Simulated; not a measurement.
## Density of states of LaC₂

```cif
data_structure
_symmetry_space_group_name_H-M 'P 1'
_symmetry_Int_Tables_number 1
_cell_length_a 4.3053
_cell_length_b 4.3053
_cell_length_c 4.3053
_cell_angle_alpha 125.629
_cell_angle_beta 125.629
_cell_angle_gamma 80.499
_cell_volume 50.86
loop_
_atom_site_label
_atom_site_type_symbol
_atom_site_fract_x
_atom_site_fract_y
_atom_site_fract_z
_atom_site_occupancy
La1 La 0.00000 0.00000 0.00000 1
C1 C 0.40300 0.40300 0.00000 1
C2 C 0.59700 0.59700 0.00000 1
```

The runs use the primitive cell with vectors (-1.967, 1.967, 3.286), (1.967, -1.967, 3.286), (1.967, 1.967, -3.286) Å, to which the k mesh refers.

The geometry is COD entry 4124622, unchecked; take it as a test cell.

Spin–orbit coupling is left out, though it moves levels of the heavy atoms by tenths of an eV or more.

Level of theory: DFT, PBE, all-electron LAPW, scalar-relativistic.

Numerical set-up: a Γ-centred 15×15×15 k mesh, Fermi–Dirac smearing of 0.05 eV, basis error target 0.5 meV/atom, no spin polarisation.

Problem. Which of the resolved shells contributes most within 0.3 eV of the Fermi level?

Solution. La 5d, with 53 % of all states there; C 2p follows with 31 %.

Problem. Tabulate the density of states.

Solution. States per eV and cell, averaged over 0.4 eV, from -6.6 to 1.6 eV, with energies (bin centres) from the Fermi level; empty bins are left out. The partial columns, the largest 4 alone, are projections on Löwdin-orthogonalised atomic shells (those that the program's projection atoms carry: the occupied ones and, for some elements, an empty d or f shell; other empty shells have no column), summed over atoms of an element. Weights on diffuse s and p shells depend on that basis and aren't pure angular character.
```tsv
E (eV)	total	C 2p	La 5d	La 4f	C 2s
-6.5	1.18	0.41	0.23	0.01	0.43
-6.1	1.72	0.62	0.28	0.02	0.67
-5.7	1.54	0.56	0.19	0.02	0.64
-5.3	0.58	0.22	0.05	0.02	0.25
-4.9	1.74	1.25	0.26	0.01	0.07
-4.5	2.82	2.15	0.44	0.03	0.06
-4.1	2.47	1.94	0.32	0.03	0.03
-3.7	3.22	2.56	0.33	0.06	0.06
-3.3	1.39	0.95	0.20	0.03	0.12
-2.9	1.28	0.79	0.21	0.02	0.17
-2.5	2.05	1.33	0.19	0.06	0.30
-2.1	0.06	0.02	0.04	0.00	0.00
-1.7	0.21	0.07	0.13	0.01	0.00
-1.3	0.33	0.12	0.19	0.02	0.01
-0.9	0.45	0.16	0.24	0.03	0.01
-0.5	0.69	0.23	0.38	0.06	0.01
-0.1	0.99	0.31	0.53	0.12	0.02
0.3	1.22	0.36	0.60	0.22	0.01
0.7	1.55	0.43	0.66	0.40	0.01
1.1	1.80	0.48	0.57	0.69	0.01
1.5	3.01	0.63	0.54	1.77	0.01
```

Cost: the run behind this (3 atoms in its input) took 7.2 min of wall time on one thread of Arm Neoverse V2, with a peak memory of 2.9 GiB. Launch command: `dft run input.yaml --threads 1 --pin off --max-ram 4096MiB --backend cpu --events-out ev --progress --plain --runs-dir out`. The host was shared with other jobs. The program was a development build.
